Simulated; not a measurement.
Straining BiPd

All numbers below come from DFT PBEsol, scalar-relativistic, plane waves, PAW. (420 eV cutoff, 12×12×10 k-mesh, Gaussian smearing of 0.10 eV, no spin polarisation)

Starting point, cell and atoms relaxed:

```
Bi Pd
1.0
     4.25456    0.00000    0.00000
    -2.12728    3.68455    0.00000
     0.00000    0.00000    5.64250
Bi Pd
2 2
Cartesian
  0.0000 2.4564 1.4106
  2.1273 1.2282 4.2319
  0.0000 0.0000 0.0000
  0.0000 0.0000 2.8213
```

Deformation: biaxial strain in the a-b plane, with the length and tilt of c and the atoms relaxed, all within the symmetry that the strain leaves. Energies are extrapolated to zero smearing. Stress is positive in compression, on the Cartesian axes of the cell above.

Spin–orbit coupling is left out, which can shift energies with elements as heavy as these.

```
strain (%)  ΔE (meV/atom) a (Å) b (Å) c (Å)  σxx (GPa)  σyy (GPa)  σzz (GPa)
      -4.5           33.9  4.063  4.063  6.001       5.54       5.54       0.01
      -3.0           14.4  4.127  4.127  5.867       3.74       3.74       0.01
      -1.5            3.1  4.191  4.191  5.752       1.73       1.73       0.00
      +0.0            0.0  4.255  4.255  5.643      -0.05      -0.05      -0.01
      +1.5            3.9  4.318  4.318  5.540      -1.70      -1.70       0.00
      +3.0           14.6  4.382  4.382  5.458      -3.57      -3.57       0.00
      +4.5           33.4  4.446  4.446  5.392      -5.51      -5.51      -0.01
```

Wall times with 4 atoms in the input, where recorded: PBEsol single point, 20 s; PBEsol cell relaxation (6 runs), 1.7 to 2.1 min each. They ran on one thread of Arm Neoverse V1. Launch command: `dft run input.yaml --threads 1 --pin off --max-ram 2560MiB --backend cpu --events-out ev --progress --plain --runs-dir out`. The times give a sense of scale, and aren't a controlled comparison. The hosts were shared with other jobs. The program was a development build.
